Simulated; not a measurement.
ZrS, DFT, PBE, PAW with the program's default frozen-core files, fully relativistic files with spin-orbit coupling, run on 1 thread of Arm Neoverse V1 on a shared host.

Structure from Materials Project entry mp-1925 (possibly hypothetical), not relaxed further.

Command: `dft run input.yaml --threads 1 --pin off --max-ram 2048MiB --backend cpu --events-out ev --progress --plain --runs-dir out`

```yaml
crystal:
  lattice:
    - [0.0, 2.623508, 2.623508]
    - [2.623508, 0.0, 2.623508]
    - [2.623508, 2.623508, 0.0]
  atoms:
    - { symbol: Zr, position: [0.0, 0.0, 0.0] }
    - { symbol: S, position: [0.5, 0.5, 0.5] }
kpoints:
  mp_grid: { grid: [11, 11, 11] }
  band_path:
    path:
      - [0.0, 0.0, 0.0]
      - [0.5, 0.0, 0.5]
      - [0.625, 0.25, 0.625]
      - [0.375, 0.375, 0.75]
      - [0.0, 0.0, 0.0]
      - [0.5, 0.5, 0.5]
      - [0.5, 0.25, 0.75]
      - [0.5, 0.0, 0.5]
    npoints: 5
scf:
  occupations: { method: fermi_dirac, width: 0.05 }
hamiltonian:
  xc: pbe
  pseudopotentials: { kind: paw_fr }
output:
  forces: true
  stress: true
  eigenvalues: true
  efg: { contact_densities: true }
magnetization:
  noncollinear: true
  spin_orbit: true
```

(1) How large is the problem that the program sets up?

(2) About how long does it take, and how much memory does it use?

(3) And the same cell and mesh by all-electron LAPW, asked for forces, stress, eigenvalues, noncollinear, spin_orbit and the same band path, on the same hardware?

## Answers

(1) 56 irreducible k-points, 725 plane waves at Γ, 26 bands.

(2) 24 s of wall time for 7 SCF iterations, with a peak of 0.56 GiB. Times on shared machines scatter by tens of per cent.

(3) 2.6 min, peak memory 0.57 GiB.
